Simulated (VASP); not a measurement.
# HfSi (Pnma) in VASP: single point with PBE

Aim: the single point of HfSi with PBE.

Program: VASP 6.6.1. These are calculated values, not measurements. Logs are shortened: lines on timing, memory, paths and dates and some standing lists are left out, and cuts for length are marked.

## 1. The crystal as given

Symmetry: Pnma, No. 62, orthorhombic system. Conventional cell: a = 6.862 Å, b = 3.768 Å, c = 5.223 Å, α = 90.00°, β = 90.00°, γ = 90.00°. Around Hf (site symmetry m) lie 7 Si at 2.70 to 2.88 Å. Si (site symmetry m) has 2 Si at 2.45 Å and 5 Hf at 2.70 Å as nearest neighbours.

The cell comes from a database or a generator and needn't be the stable form of this composition.

## 2. Single point, PBE

Input file INCAR:

```
SYSTEM = HfSi
PREC = Accurate ; ENCUT = 520
EDIFF = 1E-6 ; ISMEAR = 0
SIGMA = 0.1 ; LREAL = .False.
LASPH = .True. ; NELM = 100
ALGO = Fast ; ISIF = 2
LWAVE = .False. ; LCHARG = .False.
GGA = PE ; NBANDS = 38
```

Input file KPOINTS:

```
Automatic mesh
0
Gamma
  4 4 4
  0 0 0
```

Input file POSCAR:

```
HfSi
1.0
    6.8623967200      0.0000000000      0.0000000000
    0.0000000000      3.7682256700      0.0000000000
    0.0000000000      0.0000000000      5.2234473200
Hf Si
4 4
Direct
    0.6751441400      0.2500000000      0.3743923900
    0.3248558600      0.7500000000      0.6256076100
    0.8248558600      0.7500000000      0.8743923900
    0.1751441400      0.2500000000      0.1256075900
    0.5431242600      0.2500000000      0.8608704800
    0.4568757700      0.7500000000      0.1391295300
    0.9568757400      0.7500000000      0.3608704800
    0.0431242300      0.2500000000      0.6391295200
```

Potentials or basis: VASP PAW PBE potentials, release 64 (Hf_pv, Si).

The run is started by

```
$ cat potpaw_PBE.64/Hf_pv/POTCAR potpaw_PBE.64/Si/POTCAR > POTCAR
$ mpirun -np 1 vasp_std > vasp.out
```

OUTCAR:

```text
SYSTEM = HfSi
   PREC = Accurate
   ENCUT = 520
   EDIFF = 1E-6
   ISMEAR = 0
   LREAL = .False.
   LASPH = .True.
   NELM = 100
   ISIF = 2
   GGA = PE

 ion  position               nearest neighbor table
   1  0.675  0.250  0.374-   5 2.70   7 2.70   7 2.70   6 2.70   6 2.70   5 2.83   8 2.88   2 3.32
                             2 3.32   3 3.38   3 3.38   3 3.38   3 3.38   4 3.67   4 3.67
   2  0.325  0.750  0.626-   6 2.70   8 2.70   8 2.70   5 2.70   5 2.70   6 2.83   7 2.88   1 3.32
                             1 3.32   4 3.38   4 3.38   4 3.38   4 3.38   3 3.67   3 3.67
   3  0.825  0.750  0.874-   7 2.70   5 2.70   5 2.70   8 2.70   8 2.70   7 2.83   6 2.88   4 3.32
                             4 3.32   1 3.38   1 3.38   1 3.38   1 3.38   2 3.67   2 3.67
   4  0.175  0.250  0.126-   8 2.70   6 2.70   6 2.70   7 2.70   7 2.70   8 2.83   5 2.88   3 3.32
                             3 3.32   2 3.38   2 3.38   2 3.38   2 3.38   1 3.67   1 3.67
   5  0.543  0.250  0.861-   6 2.45   6 2.45   1 2.70   3 2.70   3 2.70   2 2.70   2 2.70   1 2.83
                             4 2.88
   6  0.457  0.750  0.139-   5 2.45   5 2.45   2 2.70   4 2.70   4 2.70   1 2.70   1 2.70   2 2.83
                             3 2.88
   7  0.957  0.750  0.361-   8 2.45   8 2.45   3 2.70   1 2.70   1 2.70   4 2.70   4 2.70   3 2.83
                             2 2.88
   8  0.043  0.250  0.639-   7 2.45   7 2.45   4 2.70   2 2.70   2 2.70   3 2.70   3 2.70   4 2.83
                             1 2.88

  LATTYP: Found a simple orthorhombic cell.
 ALAT       =     3.7682256700
 B/A-ratio  =     1.3861821922
 C/A-ratio  =     1.8211214829

  Lattice vectors:

 A1 = (   0.0000000000,   3.7682256700,   0.0000000000)
 A2 = (   0.0000000000,   0.0000000000,   5.2234473200)
 A3 = (   6.8623967200,   0.0000000000,   0.0000000000)

Analysis of symmetry for initial positions (statically):
=====================================================================
 Subroutine PRICEL returns:
 Original cell was already a primitive cell.

 Routine SETGRP: Setting up the symmetry group for a
 simple orthorhombic supercell.

 Subroutine GETGRP returns: Found  8 space group operations
 (whereof  2 operations were pure point group operations)
 out of a pool of  8 trial point group operations.

The static configuration has the point symmetry S_2 .
 The point group associated with its full space group is D_2h.

Analysis of symmetry for dynamics (positions and initial velocities):
=====================================================================
 Subroutine PRICEL returns:
 Original cell was already a primitive cell.

 Routine SETGRP: Setting up the symmetry group for a
 simple orthorhombic supercell.

[... 129 lines left out ...]
   NUPDOWN=      -1.0000    fix difference up-down
   EMIN   =  10.00;   EMAX   =-10.00  energy-range for DOS
   EFERMI =   0.00;   METHOD = LEGACY
   ISMEAR =     0;   SIGMA  =   0.10  broadening in eV -4-tet -1-fermi 0-gaus
   EFERMI_NEDOS =   21; number of points for ismear=-14 and -15
   IALGO  =     68    algorithm
   IMIX   =      4    mixing-type and parameters
     AMIX     =   0.40;   BMIX     =  1.00
     AMIX_MAG =   1.60;   BMIX_MAG =  1.00
  volume/ion in A,a.u.               =      16.88       113.94
  Fermi-wavevector in a.u.,A,eV,Ry     =   1.220715  2.306816 20.274647  1.490144
  Thomas-Fermi vector in A             =   2.355922
   LORBIT       =      0    0 simple, 1 ext, 2 COOP (PROOUT), +10 PAW based schemes
   GGA     = PE    functional components
   LHFCALC =     F    Hartree Fock is set to
   AEXX    =    0.0000 exact exchange contribution
   IVDW    =     0    specifies the selected vdW correction
   LEPSILON=     F    determine dielectric tensor
   LRPA    =     F    only Hartree local field effects (RPA)
 non-spin polarized calculation
 RMM-DIIS sequential band-by-band and
 Gauss-broadening in eV      SIGMA  =   0.10
  energy-cutoff  :      520.00
  volume of cell :      135.07
 maximum number of plane-waves:      3676
 NGX is ok and might be reduce to    54
   NGX = 25   NGY = 15   NGZ = 19

 number of electron      56.0000004 magnetization

 Free energy of the ion-electron system (eV)
  ---------------------------------------------------
  ext. energy  EPLUGINS =         0.00000000
  ---------------------------------------------------
  free energy    TOTEN  =       -68.00106325 eV

  energy without entropy =      -67.99233433  energy(sigma->0) =      -67.99669879

 E-fermi :   7.5476     XC(G=0): -11.5922

 val. band max:        7.5474579336   @ k =   0.0000   0.5000   0.5000
 cond. band min:       7.5688034848   @ k =   0.0000   0.2500   0.5000
 fundamental gap:      0.0213455512
 Fermi energy:         7.5476351525

 k-point     1 :       0.0000    0.0000    0.0000
  band No.  band energies     occupation
      1     -23.1034      2.00000
      2     -23.0999      2.00000
      3     -23.0524      2.00000
      4     -22.9876      2.00000
      5     -22.9791      2.00000
      6     -22.9572      2.00000
[... 973 lines left out ...]
     37      11.4844      0.00000
     38      11.5409      0.00000

 [... further k-points ...]

------------------------ aborting loop because EDIFF is reached ----------------------------------------

  FORCE on cell =-STRESS in cart. coord.  units (eV):
  Direction    XX          YY          ZZ          XY          YZ          ZX
  --------------------------------------------------------------------------------------
  -------------------------------------------------------------------------------------
  Total        1.8776351      2.4673120      1.7953402      0.0000000      0.0000000      0.0000000
  in kB       22.2716219     29.2660902     21.2954784      0.0000000      0.0000000      0.0000000
  external PRESSURE =      24.2777302 kB  Pullay stress =       0.0000000 kB

 VOLUME and BASIS-vectors are now :
 -----------------------------------------------------------------------------
  energy-cutoff  :      520.00
  volume of cell :      135.07
      direct lattice vectors                 reciprocal lattice vectors
     6.862396720  0.000000000  0.000000000     0.145721683  0.000000000  0.000000000
     0.000000000  3.768225670  0.000000000     0.000000000  0.265376888  0.000000000
     0.000000000  0.000000000  5.223447320     0.000000000  0.000000000  0.191444450

 POSITION                                       TOTAL-FORCE (eV/Angst)
 -----------------------------------------------------------------------------------
      4.63311      0.94206      1.95562        -0.002636     -0.000000      0.010658
      2.22929      2.82617      3.26783         0.002636      0.000000     -0.010658
      5.66049      2.82617      4.56734         0.002636     -0.000000      0.010658
      1.20191      0.94206      0.65610        -0.002636      0.000000     -0.010658
      3.72713      0.94206      4.49671         0.018124      0.000000     -0.054424
      3.13526      2.82617      0.72674        -0.018124      0.000000      0.054424
      6.56646      2.82617      1.88499        -0.018124      0.000000     -0.054424
      0.29594      0.94206      3.33846         0.018124      0.000000      0.054424
 -----------------------------------------------------------------------------------
    total drift:                                0.000038      0.000000     -0.000028

  FREE ENERGIE OF THE ION-ELECTRON SYSTEM (eV)
  ---------------------------------------------------
  free  energy   TOTEN  =       -68.0010632465 eV

  energy  without entropy=      -67.9923343273  energy(sigma->0) =      -67.99669879
```

OSZICAR:

```text
N       E                     dE             d eps       ncg     rms          rms(c)
DAV:   1     0.215025051096E+03    0.21503E+03   -0.28886E+04  2060   0.138E+03
DAV:   2    -0.575591939135E+02   -0.27258E+03   -0.26396E+03  2430   0.319E+02
DAV:   3    -0.709669795983E+02   -0.13408E+02   -0.13144E+02  2672   0.483E+01
DAV:   4    -0.711851409483E+02   -0.21816E+00   -0.21742E+00  2568   0.683E+00
DAV:   5    -0.711880946727E+02   -0.29537E-02   -0.29521E-02  2566   0.776E-01    0.928E+01
RMM:   6    -0.682083827503E+02    0.29797E+01   -0.63468E+00  2237   0.800E+00    0.603E+01
RMM:   7    -0.684350404516E+02   -0.22666E+00   -0.10142E+01  2821   0.106E+01    0.728E+00
RMM:   8    -0.679955904832E+02    0.43945E+00   -0.21976E+00  2125   0.540E+00    0.211E+00
RMM:   9    -0.680000149931E+02   -0.44245E-02   -0.14935E-01  2425   0.156E+00    0.109E+00
RMM:  10    -0.680014323447E+02   -0.14174E-02   -0.22891E-02  2812   0.556E-01    0.656E-01
RMM:  11    -0.680010713209E+02    0.36102E-03   -0.94278E-03  2563   0.314E-01    0.124E-01
RMM:  12    -0.680010538676E+02    0.17453E-04   -0.12751E-03  2839   0.128E-01    0.206E-01
RMM:  13    -0.680010886941E+02   -0.34826E-04   -0.26939E-04  2941   0.442E-02    0.257E-01
RMM:  14    -0.680010694801E+02    0.19214E-04   -0.47931E-05  2700   0.232E-02    0.890E-02
RMM:  15    -0.680010651684E+02    0.43117E-05   -0.21531E-05  2458   0.142E-02    0.384E-02
RMM:  16    -0.680010641024E+02    0.10660E-05   -0.60022E-06  2353   0.699E-03    0.312E-02
RMM:  17    -0.680010632465E+02    0.85589E-06   -0.17850E-06  1846   0.381E-03
   1 F= -.68001063E+02 E0= -.67996699E+02  d E =-.872892E-02
```

It took 2.9 min on 1 thread of Intel Xeon Platinum 8488C (Sapphire Rapids), shared host; peak memory 0.29 GiB.

What came out:

```
Free energy            : -68.0011 eV
Pressure               : 2.4 GPa
Largest force          : 0.057 eV/Å
Band gap on the k mesh : none (metal or under the smearing width)
```

Forces in eV/Å, atoms in the order of the input:
```
Hf  -0.003  0.000  0.011
Hf   0.003  0.000 -0.011
Hf   0.003  0.000  0.011
Hf  -0.003  0.000 -0.011
Si   0.018  0.000 -0.054
Si  -0.018  0.000  0.054
Si  -0.018  0.000 -0.054
Si   0.018  0.000  0.054
```

Caveat: the k mesh is coarse (spacing up to 0.42 Å⁻¹), so the values aren't converged.
